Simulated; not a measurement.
# Calculated gradients around a point defect for ZnS with yttrium replacing Zn

Defect: yttrium replacing Zn, cell charge +1, 48 atoms; a supercell of ZnS (space group P6_3mc) built from an entry of the Crystallography Open Database (COD), with the ions relaxed around the defect (PBE).

```cif
data_structure
_symmetry_space_group_name_H-M 'P 1'
_symmetry_Int_Tables_number 1
_cell_length_a 7.6454
_cell_length_b 11.4681
_cell_length_c 12.5200
_cell_angle_alpha 90.000
_cell_angle_beta 90.000
_cell_angle_gamma 120.000
_cell_volume 950.66
loop_
_atom_site_label
_atom_site_type_symbol
_atom_site_fract_x
_atom_site_fract_y
_atom_site_fract_z
_atom_site_occupancy
Y1 Y 0.99848 0.99677 0.99727 1
Zn2 Zn 0.00169 0.33962 0.00305 1
Zn3 Zn 0.00522 0.66328 0.00228 1
Zn4 Zn 0.49753 0.99683 0.00294 1
Zn5 Zn 0.51079 0.34316 0.00269 1
Zn6 Zn 0.48570 0.65885 0.00164 1
Zn7 Zn 0.00011 0.00023 0.50120 1
Zn8 Zn 0.99952 0.33454 0.49926 1
Zn9 Zn 0.99967 0.66515 0.49914 1
Zn10 Zn 0.50053 0.00066 0.49932 1
Zn11 Zn 0.50274 0.33517 0.49953 1
Zn12 Zn 0.49765 0.66479 0.49930 1
Zn13 Zn 0.17204 0.22900 0.25636 1
Zn14 Zn 0.16623 0.55542 0.25065 1
Zn15 Zn 0.17035 0.88582 0.25624 1
Zn16 Zn 0.66699 0.22313 0.25167 1
Zn17 Zn 0.66728 0.55632 0.25096 1
Zn18 Zn 0.65776 0.88525 0.25597 1
Zn19 Zn 0.33989 0.11424 0.74228 1
Zn20 Zn 0.33245 0.44386 0.74871 1
Zn21 Zn 0.33283 0.77704 0.74819 1
Zn22 Zn 0.83128 0.11365 0.74201 1
Zn23 Zn 0.83427 0.44494 0.74888 1
Zn24 Zn 0.82910 0.77239 0.74194 1
S25 S 0.00026 0.00053 0.20372 1
S26 S 0.99966 0.33292 0.18830 1
S27 S 0.00070 0.66748 0.18769 1
S28 S 0.50004 0.00015 0.18840 1
S29 S 0.50043 0.33392 0.18810 1
S30 S 0.49959 0.66666 0.18725 1
S31 S 0.99991 0.99950 0.69050 1
S32 S 0.00104 0.33534 0.68564 1
S33 S 0.00160 0.66557 0.68549 1
S34 S 0.49859 0.99824 0.68529 1
S35 S 0.50266 0.33612 0.68604 1
S36 S 0.49609 0.66486 0.68577 1
S37 S 0.16774 0.22333 0.44160 1
S38 S 0.16637 0.55541 0.43646 1
S39 S 0.16665 0.88838 0.44116 1
S40 S 0.66648 0.22235 0.43781 1
S41 S 0.66735 0.55641 0.43711 1
S42 S 0.66564 0.88806 0.44105 1
S43 S 0.36495 0.12443 0.93075 1
S44 S 0.32823 0.44024 0.93674 1
S45 S 0.33469 0.77862 0.93665 1
S46 S 0.82075 0.12210 0.93038 1
S47 S 0.83758 0.44694 0.93664 1
S48 S 0.81292 0.75236 0.92999 1
```

Atom numbers follow the list; atoms alike are taken as one site, whose name carries the number of the first.

The defect sits at fractional position (0.9985, 0.9968, 0.9973).

Method: Kohn–Sham DFT, PBE, plane waves and PAW, scalar-relativistic, 420 eV cutoff, Γ-centred 3×2×2 k-points, Fermi–Dirac smearing 0.01 eV, cell charge +1.

V_zz is the principal component of the electric field gradient with the largest magnitude, η = (V_xx − V_yy)/V_zz and C_Q = eQV_zz/h.

Moments used: Q(33S) = -69.40 mb; Q(67Zn) = 122.0 mb. A dash for C_Q marks nuclei without such a moment.

The last gradient column comes from a run on the pure host: its own cell of 8 atoms at the same lattice, PBE, 10×10×3 k-points, ions relaxed with PBE. Small differences can come from the two k-meshes.

Task: What gradients do the nuclei at and around the defect feel?

Result: The run is not spin-polarised.

```tsv
site	atoms alike	distance (Å)	V_zz (10²¹ V/m²)	η	C_Q (MHz)	V_zz (η) in the pure host
Y	1	0.00	-1.24	0.19	–	Zn 0.15 (0.00)
S46	1	2.56	-6.53	0.10	11.0	0.18 (0.00)
S43	1	2.57	-6.63	0.11	11.1	0.18 (0.00)
S48	1	2.57	-6.59	0.03	11.1	0.18 (0.00)
S25	1	2.58	-5.77	0.03	9.68	0.11 (0.00)
Zn4	1	3.82	2.29	0.03	6.76	0.15 (0.00)
S31	1	3.84	-0.24	0.72	0.400	0.11 (0.00)
Zn3	1	3.85	1.95	0.65	5.76	0.15 (0.00)
Zn24	1	3.90	2.24	0.67	6.60	-0.007 (0.00)
Zn8	1	7.34	0.33	0.17	0.978	0.15 (0.00)
S38	1	8.00	0.37	0.45	-0.620	0.18 (0.00)
```

The nearest sites are listed, then the nearest (where missing) and the farthest of each element: 11 of 48 sites, with |V_zz| up to 2.34 on the others.

Against the pure host, among the host's own atoms, the gradient tensor moves most on S43 at 2.57 Å, by 6.56 along its most changed direction (V_zz from 0.18 to -6.63, now along another axis); on S38, the farthest listed (8.00 Å), it moves by 0.19. On S46, S43, S48, Zn4 and Zn3 the largest value lies along another axis than in the host, so the two V_zz can't be compared directly. On S25 and S31 the defect's part outweighs the host's, and V_zz turns sign along the same axis.

The impurity has 4 S at 2.56–2.58 Å.

The defect repeats with the cell of 48 atoms, so it feels its images. Zn4, Zn8 and S38 lie about as near to a second image as to the first, so V_zz and η there (zeros too) aren't those beside a lone defect. The shape of the repeated cell lowers the symmetry of the defect's site from 3m to 1, so η and the spread among like neighbours partly reflect the cell. A uniform background compensates the cell's charge. Without spin–orbit coupling (the program notes it for Y) the gradients can shift by some per cent, and by up to a factor of two, as the program warns.

Time and hardware: of two timed runs behind this (inputs of 8 to 48 atoms), the shorter took 65 s of wall time and the longer 5.6 min, on 1 to 4 threads of Arm Neoverse N1 or Arm Neoverse V1. Launch command of the longer: `dft run input.yaml --threads 4 --pin off --max-ram 8192MiB --backend cpu --events-out ev --progress --plain --runs-dir out`. The machines were shared with other jobs. The program was a development build.
